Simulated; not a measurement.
# NbPd3 under changes of volume

One of the cells (14.902 Å³/atom); the others are scaled copies at fixed shape and fractional positions:

```
CELL_PARAMETERS angstrom
-1.93500 1.93500 3.98000
1.93500 -1.93500 3.98000
1.93500 1.93500 -3.98000
ATOMIC_POSITIONS crystal
Pd 0.50000 0.50000 0.00000
Pd 0.25000 0.75000 0.50000
Pd 0.75000 0.25000 0.50000
Nb 0.00000 0.00000 0.00000
```

```yaml
Program: an electronic-structure code
Functional: r2SCAN
Potentials_or_basis: built-in PAW
Cutoff: "500 eV (not typed: the program's choice for these potentials)"
k_mesh: 10 × 10 × 10
Occupations: fermi-dirac, width 0.05 eV
Spin: no spin polarisation
```

```csv
volume (Å³/atom),energy over the lowest point (meV/atom),pressure (GPa)
14.008,82.79,23.1
14.306,46.11,16.5
14.604,20.90,10.7
14.902,5.90,5.5
15.200,0.00,0.9
15.498,?,?
15.796,11.55,-6.8
```

Problem. What does the run at 15.498 Å³/atom give?

Solution. Energy over the lowest point 2.18 meV/atom; pressure -3.2 GPa.

Worked out: A Birch-Murnaghan fit of order 3 (a polynomial in V^(-2/3)) to the other rows has its minimum at 15.26 Å³/atom with B0 = V·E''(V) = 217 GPa and B' = 5.0 at fixed shape and positions, which overstates the stiffness. It gives 2.17 meV/atom at 15.498 Å³/atom, against the run's 2.18, and -dE/dV = -3.2 GPa, against -3.2.

Energies are extrapolated to zero smearing.

Caveats: the PAW data sets come from PBE, with cores solved anew for the run's functional, which leaves a small shift of forces and pressure.

Timing: 7 timed runs behind this (r2SCAN single point; inputs of 4 atoms) needed 16 to 25 s of wall time each (median 19 s), on 2 threads of Arm Neoverse V1. Launch command: `dft run input.yaml --threads 2 --pin off --max-ram 5632MiB --backend cpu --events-out ev --progress --plain --runs-dir out`. The hosts were shared, and the program was a development build.
